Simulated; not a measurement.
# Relaxation of Sn2Pt

Method: DFT r2SCAN, scalar-relativistic, plane waves, PAW. Run with 500 eV cutoff, 12×12×12 k-mesh, Gaussian smearing of 0.10 eV, no spin polarisation.

What was changed: relaxed at 10 GPa.

Spin–orbit coupling is left out, which can shift energies with elements as heavy as these.

Other phases may be more stable at this pressure.

Command:

```bash
dft run input.yaml --threads 1 --pin off --max-ram 2560MiB --backend cpu --events-out ev --progress --plain --runs-dir out
```

Input:

```yaml
crystal:
  lattice:
    - [0.0, 3.1543515312, 3.1543515312]
    - [3.1543515312, 0.0, 3.1543515312]
    - [3.1543515312, 3.1543515312, 0.0]
  atoms:
    - { symbol: Sn, position: [0.25, 0.25, 0.25] }
    - { symbol: Sn, position: [0.75, 0.75, 0.75] }
    - { symbol: Pt, position: [0.0, 0.0, 0.0] }
basis:
  ecutwfc: 500
kpoints:
  mp_grid: { grid: [12, 12, 12] }
hamiltonian:
  xc: r2scan
scf:
  occupations: { method: gaussian, width: 0.1 }
output:
  forces: true
  stress: true
  eigenvalues: true
relax:
  adjacent_minimum: "off"
  f_tol: 0.008
  max_steps: 50
  cell: { stress_tol: 0.08, p_target: 10.0 }
```

F is the free energy. Steps run on the plane waves of an earlier cell, but the last one, and at times one on the way, on a freshly chosen basis, so a repeated geometry can differ a little in energy. The relaxation lowers the enthalpy F + PV at the target pressure, so F itself can rise.

Steps:

```csv
step,F − F(1) (eV),largest force component (eV/Å),V (Å³/atom),P (GPa)
1,0.0000,0.000,20.924,10.42
2,-0.0339,0.000,21.111,9.05
3,-0.0108,0.000,20.980,10.00
4,-0.0108,0.000,20.980,10.00
```

Relaxed structure:

```cif
data_structure
_symmetry_space_group_name_H-M 'P 1'
_symmetry_Int_Tables_number 1
_cell_length_a 4.4650
_cell_length_b 4.4650
_cell_length_c 4.4650
_cell_angle_alpha 60.000
_cell_angle_beta 60.000
_cell_angle_gamma 60.000
_cell_volume 62.94
loop_
_atom_site_label
_atom_site_type_symbol
_atom_site_fract_x
_atom_site_fract_y
_atom_site_fract_z
_atom_site_occupancy
Sn1 Sn 0.25000 0.25000 0.25000 1
Sn2 Sn 0.75000 0.75000 0.75000 1
Pt1 Pt 0.00000 0.00000 0.00000 1
```

The structure is cubic, space group Fm-3m (No. 225). Conventional cell: a = 6.314 Å, b = 6.314 Å, c = 6.314 Å, α = 90.00°, β = 90.00°, γ = 90.00°. Sn (site symmetry -43m) has 4 Pt at 2.73 Å as nearest neighbours. Pt (site symmetry m-3m) is surrounded by 8 Sn at 2.73 Å.

The run converged. Time: 72 s on 1 thread of Arm Neoverse V1, with other jobs on the host, peak memory 0.64 GiB.